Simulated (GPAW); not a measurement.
The system is CaC2.

```xyz
3
Lattice="-1.9343 1.9343 3.2021 1.9343 -1.9343 3.2021 1.9343 1.9343 -3.2021" Properties=species:S:1:pos:R:3 pbc="T T T"
Ca    0.0000    0.0000    0.0000
C     0.0000    0.0000    2.5752
C     0.0000    0.0000    3.8290
```

The cell comes from a database or a generator and needn't be the stable form of this composition.

```yaml
Program: GPAW 26.7.0
Task: relaxation of cell and atoms
Functional: PBEsol
Dispersion: D3(BJ)
Potentials_or_basis: PAW data sets generated in the run's folder for this functional
Cutoff: 800 eV
Basis: pw
k_mesh: 6 × 6 × 6
Occupations: fermi-dirac, width 0.05 eV
Spin: no spin polarisation
```

At the start: pressure -2.9 GPa; volume 15.97 Å³/atom.

Task: Where does the relaxation end?

Result: Over 11 steps the energy falls by 11.5 meV/atom and the volume is 14.97 Å³/atom (-6.3 %); space group I4/mmm (No. 139, to 0.05 Å).

Step by step:
| step | energy change (eV) | largest force (eV/Å) | pressure (GPa) | volume (Å³) |
| --- | --- | --- | --- | --- |
| 1 | 0.0000 | 0.6401 | -2.92 | 47.92 |
| 2 | -0.0035 | 0.6760 | -4.33 | 47.72 |
| 3 | -0.0123 | 0.2340 | -3.42 | 47.42 |
| 4 | -0.0283 | 0.4444 | -0.82 | 46.08 |
| 5 | -0.0320 | 0.2792 | 0.04 | 45.35 |
| 6 | -0.0328 | 0.0232 | 0.06 | 45.10 |
| 7 | -0.0331 | 0.0790 | -0.04 | 45.05 |
| 8 | -0.0337 | 0.1768 | -0.15 | 44.97 |
| 9 | -0.0342 | 0.1471 | -0.14 | 44.91 |
| 10 | -0.0343 | 0.0492 | -0.05 | 44.90 |
| 11 | -0.0344 | 0.0056 | -0.01 | 44.91 |

Final structure:
```
CELL_PARAMETERS angstrom
-1.88672 1.88672 3.15426
1.88672 -1.88672 3.15426
1.88672 1.88672 -3.15426
ATOMIC_POSITIONS crystal
Ca 0.00000 0.00000 0.00000
C 0.40020 0.40020 0.00000
C 0.59980 0.59980 0.00000
```

Caveat: the real-space grid changes only in steps as the cell moves.

Time and hardware: a run of the PBEsol+D3(BJ) cell relaxation behind this (3 atoms in its input) took 3.4 min (wall time) on one thread of Arm Neoverse V2. The host was shared with other jobs.
